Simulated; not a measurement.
**EuNiGe₃: a workflow**

**What was measured.** “Transition between distinct hybrid skyrmion textures through their hexagonal-to-square crystal transformation in a polar magnet”, 2023, pmc:10698042 reports, for a bulk crystal of EuNiGe3 at 300 K: lattice constant a 4.341 ± 0.001 Å; lattice constant c 9.896 ± 0.004 Å.

Level of theory: DFT, PBE, scalar-relativistic, collinear spin; plane waves to 420 eV with PAW datasets, Γ-centred 10×10×10 mesh, 0.05 eV Gaussian smearing; PAW files: the program's generated set soft_2.

The chain of runs began from a structure of the Materials Project database, expanded in volume; all values here are this work's own. Such entries can be computed or ordered models and not known phases.

The first cell:

```xyz
5
Lattice="-2.1658 2.1658 4.9065 2.1658 -2.1658 4.9065 2.1658 2.1658 -4.9065" Properties=species:S:1:pos:R:3 pbc="T T T"
Eu    0.0000    0.0000    0.0160
Ge    2.1658    0.0000    2.4275
Ge    0.0000    2.1658    2.4275
Ge    0.0000    0.0000    5.7228
Ni    0.0000    0.0000    3.3947
```

Starting moments (μB, in the order of the atoms): 7.0, 0.0, 0.0, 0.0, 0.8.

The steps in volume:

| run | level | k-mesh | kind | V (Å³/atom) | P (GPa) | E − E(final) (meV/atom) | gap on the mesh (eV) | largest moment (μB) |
| --- | --- | --- | --- | --- | --- | --- | --- | --- |
| 1 | PBE | 10×10×10 | cell and atoms relaxed | 18.82 | 0.0 | 0.0 | metal | 6.69 |

Cell and atoms are those of this level's equilibrium.

The final structure (symmetry read at 0.01 Å). The structure is tetragonal, space group I4mm (No. 107). The conventional cell has a = 4.363 Å, b = 4.363 Å, c = 9.883 Å, α = 90.00°, β = 90.00°, γ = 90.00°. Eu (site symmetry 4mm) is surrounded by 12 Ge at 3.18 to 3.33 Å and 5 Ni at 3.39 to 3.45 Å. Ge (site symmetry 2mm) has 2 Ni at 2.39 Å and 2 Ge at 2.73 Å as nearest neighbours. Ge (site symmetry 4mm) is surrounded by 1 Ni at 2.34 Å. Ni (site symmetry 4mm) has 5 Ge at 2.34 to 2.39 Å as nearest neighbours. (Shells end 15 % past the nearest neighbour.)

Among 7 magnetic starts the lowest energy, to 0.5 meV/atom, came from: antiferromagnetic, doubled cell, propagation vector (1/2, 1/2, 1/2). The next state (antiferromagnetic, doubled cell, propagation vector (0, 1/2, 0)) lies 0.9 meV/atom higher. At the final geometry the gap, band path included, is zero (metallic) and the site spin moments are Eu 6.69 μB. Against the elements' standard states, run alike and uncorrected, the formation energy is -0.54 eV/atom. The runs in the table took roughly 16 core-minutes.

**Against experiment.** A measured lattice constant a of EuNiGe3 is 4.341 Å (300 K; “Transition between distinct hybrid skyrmion textures through their hexagonal-to-square crystal transformation in a polar magnet”, 2023, pmc:10698042); the calculated 4.363 Å misses it by +0.5 %. 2 values of this kind are on record (4.338 to 4.341 Å); this one was drawn at random, those with a stated uncertainty first. Measured lattice constant c of EuNiGe3: 9.896 Å (300 K; “Transition between distinct hybrid skyrmion textures through their hexagonal-to-square crystal transformation in a polar magnet”, 2023, pmc:10698042). This calculation gives 9.883 Å (-0.1 %). 2 values of this kind are on record (9.895 to 9.896 Å); this one was drawn at random, those with a stated uncertainty first. The calculation is for a static lattice, without zero-point motion or thermal expansion.

Without a U the 4f levels of Eu lie too near the Fermi level, so their share of the states there, and what hangs on it, is overstated. These numbers lack spin–orbit coupling. The run wasn't fully tested for a lower electronic state. Site moments are of spin, integrated over atomic spheres.

Hardware used for the timed runs behind this: 4 threads of Arm Neoverse V2. The hosts were shared with other jobs. The program was a development build.
